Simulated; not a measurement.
# RbCl and RbBr in the caesium chloride type

All numbers below come from DFT PBE, scalar-relativistic, plane waves, PAW. Settings: cutoff 420 eV, Γ-centred meshes spaced at most about 0.3 Å⁻¹ (2π included), Gaussian smearing. No spin polarisation.

Energies over the elements count from the elements' standard structures at the same level (Cl₂ as a molecule), with no fitted energy shifts. The references include crystalline Br.

RbCl in the caesium chloride type (Pm-3m (No. 221); COD) has a = 4.003 Å, 32.07 Å³/atom, shortest distance 3.47 Å (Rb–Cl), formation energy -1.924 eV/atom, a gap of 4.75 eV on its mesh:

```
Rb Cl
1.0
     4.00293    0.00000    0.00000
     0.00000    4.00293    0.00000
     0.00000    0.00000    4.00293
Rb Cl
1 1
Direct
  0.50000 0.50000 0.50000
  0.00000 0.00000 0.00000
```

**Question.** Predict cell, gap and energy of RbBr in the same type.

**Answer.** RbBr (Materials Project) has a = 4.195 Å, 36.92 Å³/atom, shortest distance 3.63 Å (Rb–Br), formation energy -1.715 eV/atom, a gap of 3.92 eV on its mesh. The volume per atom changes by +15.1 % and the formation energy by +0.210 eV/atom (from unrounded values). The gap narrows by 0.83 eV. The covalent radius goes from 1.02 Å (Cl) to 1.20 Å (Br), a change of +0.18 Å, and the nearest contact of that site goes from 3.47 Å (Cl–Rb) to 3.63 Å (Br–Rb); the electronegativity goes from 3.16 to 2.96. The lowest form of RbCl computed here is another, rock salt type, Fm-3m (COD), 61 meV/atom lower. The lowest form of RbBr computed here is another, rock salt type, Fm-3m (COD), 55 meV/atom lower.

```
Rb Br
1.0
     4.19547    0.00000    0.00000
     0.00000    4.19547    0.00000
     0.00000    0.00000    4.19547
Rb Br
1 1
Direct
  0.00000 0.00000 0.00000
  0.50000 0.50000 0.50000
```

Kohn–Sham gaps at this level usually fall short of measured ones. The reference form of Br is held partly by dispersion forces, which this level lacks. A cell with a lower form of its own composition isn't stable at this level. Some types were kept out of the candidates beforehand, so the set may lack a known form.
